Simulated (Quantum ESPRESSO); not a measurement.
A run of Quantum ESPRESSO 7.5 is set up as follows.

run.py

```python
import numpy as np
from ase.calculators.espresso import Espresso, EspressoProfile
from ase.io import read

atoms = read('CSO.xyz')

input_data = {
    'control': {'calculation': 'scf', 'prefix': 'pwscf', 'outdir': './tmp', 'tprnfor': True, 'tstress': True, 'disk_io': 'nowf'},
    'system': {'ecutwfc': 55.0, 'ecutrho': 440.0, 'nbnd': 14, 'occupations': 'smearing', 'smearing': 'fd', 'degauss': 0.00367493},
    'electrons': {'conv_thr': 6e-10, 'electron_maxstep': 120, 'mixing_beta': 0.5},
}
pseudopotentials = {'S': 's_pbe_v1.4.uspp.F.UPF', 'C': 'C.pbe-n-kjpaw_psl.1.0.0.UPF', 'O': 'O.pbe-n-kjpaw_psl.0.1.UPF'}
profile = EspressoProfile(command='pw.x', pseudo_dir='pseudo')
dft = Espresso(profile=profile, input_data=input_data, pseudopotentials=pseudopotentials, kpts=(7, 7, 7), koffset=(0, 0, 0))
atoms.calc = dft

print(f'energy {atoms.get_potential_energy():.8f} eV')
print('forces (eV/A)')
print(np.round(atoms.get_forces(), 6))
print('stress (eV/A^3, Voigt)')
print(np.round(atoms.get_stress(), 8))
print(f'Fermi level {dft.get_fermi_level():.4f} eV')
```

The input CSO.xyz:

```xyz
3
Lattice="3.2939890256 1.9017854506 2.0235195782 -3.2939890256 1.9017854506 2.0235195782 0.0000000000 -3.8035709013 2.0235195782" Properties=species:S:1:pos:R:3 pbc="T T T"
S      0.0000000000     -0.0000000001      3.2841965577
O      0.0000000000     -0.0000000001      6.0189164914
C      0.0000000000     -0.0000000001      4.8425029143
```

Potentials or basis: SSSP 1.3 efficiency PBE.

The run is started by

```console
$ OMP_NUM_THREADS=1 python run.py
```

Predict the pressure.

0.1 GPa.

What does it give for the largest force?

0.710 eV/Å.

Forces on the atoms (eV/Å):
```
S    0.000  0.000 -0.268
O    0.000  0.000 -0.443
C    0.000  0.000  0.710
```

Cost: the PBE single point behind this (3 atoms in its input) needed 64 s of wall time on one thread of Intel Xeon Platinum 8259CL (Skylake/Cascade Lake). The host was shared with other jobs, which can slow a run.
